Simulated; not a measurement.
input.yaml

```yaml
crystal:
  lattice:
    - [3.2493737501, -0.0146414494, 0.03115202]
    - [-0.0146414494, 3.2545138334, 0.0230524948]
    - [0.03115202, 0.0230524948, 3.272457397]
  atoms:
    - { symbol: Ti, position: [0.457386391, 0.484572429, 0.4837346021] }
    - { symbol: Rh, position: [0.042613609, 0.015427571, 0.0162653979] }
basis:
  ecutwfc: 420
kpoints:
  mp_grid: { grid: [12, 12, 12] }
hamiltonian:
  xc: pbe
scf:
  occupations: { method: gaussian, width: 0.1 }
output:
  forces: true
  stress: true
  eigenvalues: true
```

Run as
```bash
dft run input.yaml --threads 1 --pin off --max-ram 1331MiB --backend cpu --events-out ev --progress --plain --runs-dir out
```

Level of theory: DFT PBE, scalar-relativistic, plane waves, PAW.

From the run's log, abridged (iterations and final results):

```
SCF iter   1: F=—  HF=-8903.628938 eV  |F-HF|=—  |Δ(HF+E_count)|=         —  Δρ=3.87e-3  dr2=1.14e-3  ethr=1.77e-3  ⟨swp⟩=4.1  Hψ=63766  notcnv=0
SCF iter   2: F=—  HF=-8903.629541 eV  |F-HF|=—  |Δ(HF+E_count)|=   6.03e-4  Δρ=2.01e-3  dr2=3.13e-4  ethr=3.93e-6  ⟨swp⟩=2.0  Hψ=29354  notcnv=0
SCF iter   3: F=—  HF=-8903.629583 eV  |F-HF|=—  |Δ(HF+E_count)|=   4.26e-5  Δρ=3.19e-4  dr2=3.41e-5  ethr=1.08e-6  ⟨swp⟩=2.6  Hψ=27937  notcnv=0
SCF iter   4: F=—  HF=-8903.629585 eV  |F-HF|=—  |Δ(HF+E_count)|=   1.77e-6  Δρ=6.58e-5  dr2=1.17e-6  ethr=1.18e-7  ⟨swp⟩=2.0  Hψ=22221  notcnv=0
SCF iter   5: F=-8903.629585 eV  HF=-8903.629585 eV  |F-HF|=1.64e-8  |Δ(HF+E_count)|=   1.78e-7  Δρ=1.81e-5  dr2=4.62e-8  ethr=4.02e-9  ⟨swp⟩=2.0  Hψ=22108  notcnv=0
SCF iter   6: F=-8903.629585 eV  HF=-8903.629585 eV  |F-HF|=2.09e-9  |Δ(HF+E_count)|=   5.98e-9  Δρ=4.55e-6  dr2=3.78e-9  ethr=1.59e-10  ⟨swp⟩=2.1  Hψ=56883  notcnv=0
SCF 1 converged in 6 iterations: F = -8903.629585 eV  dr2 = 3.78e-9
SCF converged after 6 iterations
Free energy (F): -8903.629585 eV
Harris-Foulkes:  -8903.629585 eV  (|F-HF|=2.09e-9)
Internal energy: -8903.610842 eV  (E = F + TS)
E sigma→0 (E₀):  -8903.620214 eV
Entropy (-TS):   -0.018744 eV (-9.372 meV/atom)
Fermi energy:    15.502829 eV
--- Per-component energies (eV) ---
  E_band       = -340.416588
  E_kinetic    = 840.448267
  E_local      = -2765.461245  (includes V_loc(G=0)·N_el)
  E_nonlocal   = 362.437314
  E_hartree    = 1030.838976
  E_xc         = -317.749179
  E_vxc        = -398.256467  (∫ρ·V_xc dr)
  E_paw        = -4633.966233  (= ΣΔE_a)
  E_vpaw       = -441.262102  (= ΣTr[D̂ρ^β])
  E_aug_tail   = 0.000998  (compensation charges beyond the density's cutoff)
  E_ewald      = -3420.159740
  E_smearing   = -0.018744  (= −TS)
--- Forces (eV/Å), atoms counted from 1 ---
  atom   1  Ti     0.41246435     0.15033805     0.12475995
  atom   2  Rh    -0.41248136    -0.15034427    -0.12472402
--- Stress (GPa, compression-positive) ---
      -16.353195       0.680985      -0.213198
        0.680983     -15.512341      -0.368795
       -0.213199      -0.368795     -15.190239
  P = ⅓ Tr σ = -15.6853 GPa (-156.853 kbar)
--- Band table (eV; the first three rows and the last of 868) ---
  k-point 0: bands = ["-63.0492", "-42.1826", "-30.9411", "-30.9303", "-30.8890", "-18.3549", "-18.3383", "-18.3344", "8.7308", "11.1534", "11.3607", "13.2975", "13.5921", "13.6599", "15.8439", "16.2882", "17.3154", "17.3956", "17.7017"]
  k-point 1: bands = ["-63.0490", "-42.1821", "-30.9409", "-30.9329", "-30.8888", "-18.3549", "-18.3454", "-18.3346", "8.8496", "11.2171", "11.4033", "13.2805", "13.5940", "13.6448", "15.7724", "16.2859", "17.2746", "17.3697", "17.5587"]
  k-point 2: bands = ["-63.0486", "-42.1807", "-30.9422", "-30.9384", "-30.8882", "-18.3681", "-18.3521", "-18.3342", "9.1957", "11.3830", "11.5369", "13.2378", "13.5270", "13.6656", "15.5812", "16.3065", "17.1158", "17.1812", "17.3556"]
  k-point 867: bands = ["-63.0412", "-42.1540", "-30.9825", "-30.9679", "-30.9301", "-18.4544", "-18.4323", "-18.4287", "12.0603", "12.0690", "12.1111", "14.0653", "14.0884", "14.1555", "14.7324", "14.7838", "17.5186", "17.5402", "21.5644"]
```

Self-consistency was reached.

Spin polarisation was left out, and a magnetic state may lie lower.

The PBE single point behind this (2 atoms in its input) took 61 s (wall time) on one thread (processor not recorded). The program was a development build.
